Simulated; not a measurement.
Runs of the program on Cd. Symmetry: Fm-3m, No. 225, cubic system. The conventional cell has a = 4.436 Å, b = 4.436 Å, c = 4.436 Å, α = 90.00°, β = 90.00°, γ = 90.00°. Cd (site symmetry m-3m) has 12 Cd at 3.14 Å as nearest neighbours. This isn't the form of Cd at room conditions, which is hcp.

```csv
task,level,potentials or basis,spin,k mesh,cutoff (eV),smearing,sphere radius (all atoms),moments locked,basis error allowed,other keys,pressure (GPa),moment (μB)
elastic constants,revPBE+D4,"all-electron LAPW, Dirac moment of small components","collinear, ferromagnetic start, moments held on the sites",8 × 8 × 8,254,fermi-dirac 0.1 eV,1.412 Å,"each atom's moment, at its start value",0.001 eV/atom,hamiltonian.pseudopotentials.lapw.muffin_tin_radii = 1.412,-,0.66
projected density of states,B88-PBE,"all-electron LAPW, scalar-relativistic",off,10 × 10 × 10,213,fermi-dirac 0.15 eV,-,-,0.0005 eV/atom,-,2.1,-
projected density of states,Slater exchange only,"all-electron LAPW, point nuclei","non-collinear, random start",8 × 8 × 8,198,fermi-dirac 0.15 eV,-,-,0.001 eV/atom,-,(a),0.00
projected density of states,r2SCAN,"all-electron LAPW, inner shells corrected to Dirac's equation","collinear, random start",10 × 10 × 10,213,fermi-dirac 0.1 eV,-,-,0.0005 eV/atom,-,-0.2,0.00
```

Alike in all rows: cell as given.

Q: Estimate the missing entries.

A: (a) -0.5.

Caveats: the k mesh is thin for a metal, which can move the energy by tens of meV per atom (some runs); the starting moments weren't kept (some runs); each atom's moment is held at its typed value, so this isn't a free magnetic state (some runs); the elastic tensor has a negative eigenvalue, so either the cell is unstable as it stands or the mesh is too thin (some runs); pairwise dispersion overbinds metals, which lowers pressure and volume (some runs).

Runs at the PBE level aren't shown here.

Run times: 4 timed runs behind this took 7.7 to 99 s of wall time each, on one thread of Arm Neoverse V1. Of these: revPBE+D4 elastic-constant run, 99 s. Launch command: `dft run input.yaml --threads 1 --pin off --max-ram 2560MiB --backend cpu --events-out ev --progress --plain --runs-dir out`. The hosts were shared, and the program was a development build.
